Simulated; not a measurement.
Set up this calculation, as the native input.

```yaml
Task: band structure
Functional: r2SCAN
Potentials_or_basis: all-electron LAPW, scalar-relativistic
Cutoff: 244 eV (chosen from the basis error)
Basis_error_allowed: 0.002 eV/atom
k_mesh: 8 × 8 × 5
Occupations: fermi-dirac, width 0.05 eV
Spin: no spin polarisation
```

TiAu:

```
Au Ti
1.0
     3.32226    0.00000    0.00000
     0.00000    3.32226    0.00000
     0.00000    0.00000    6.10292
Au Ti
2 2
Cartesian
  1.6611 0.0000 3.9038
  0.0000 1.6611 2.1992
  1.6611 0.0000 0.8270
  0.0000 1.6611 5.2760
```

Measurements of this composition are mostly on another form, of space group No. 51.

The input as run:

input.yaml

```yaml
crystal:
  lattice:
    - [3.32226218, 0.0, 0.0]
    - [0.0, 3.32226218, 0.0]
    - [0.0, 0.0, 6.10292196]
  atoms:
    - { symbol: Au, position: [0.5, 0.0, 0.63965515] }
    - { symbol: Au, position: [0.0, 0.5, 0.36034485] }
    - { symbol: Ti, position: [0.5, 0.0, 0.13550115] }
    - { symbol: Ti, position: [0.0, 0.5, 0.86449885] }
kpoints:
  mp_grid: { grid: [8, 8, 5] }
  band_path:
    path:
      - [0.0, 0.0, 0.0]
      - [0.0, 0.5, 0.0]
      - [0.5, 0.5, 0.0]
      - [0.0, 0.0, 0.0]
      - [0.0, 0.0, 0.5]
      - [0.0, 0.5, 0.5]
      - [0.5, 0.5, 0.5]
      - [0.0, 0.0, 0.5]
    npoints: 10
scf:
  occupations: { method: fermi_dirac, width: 0.05 }
hamiltonian:
  xc: r2scan
  pseudopotentials: { kind: all_electron, lapw: { basis_error: 0.002 } }
output:
  forces: true
  stress: true
  eigenvalues: true
```

Potentials or basis: all-electron LAPW, scalar-relativistic.

Run with:

```sh
$ dft run input.yaml --threads 2 --pin off --max-ram 8192MiB --backend cpu --events-out ev --progress --plain --runs-dir out
```

It gave:

The pressure is -0.1 GPa, the largest force is 0.028 eV/Å and the band gap along the path is none (metal or under the smearing width).

Caveat: spin-orbit coupling is left out, which moves the levels of the heavy elements.

Run time: 37 s on 2 threads of AMD EPYC 7R43 64-Core Processor (Zen 3), with other jobs on the host, peak memory 0.77 GiB.
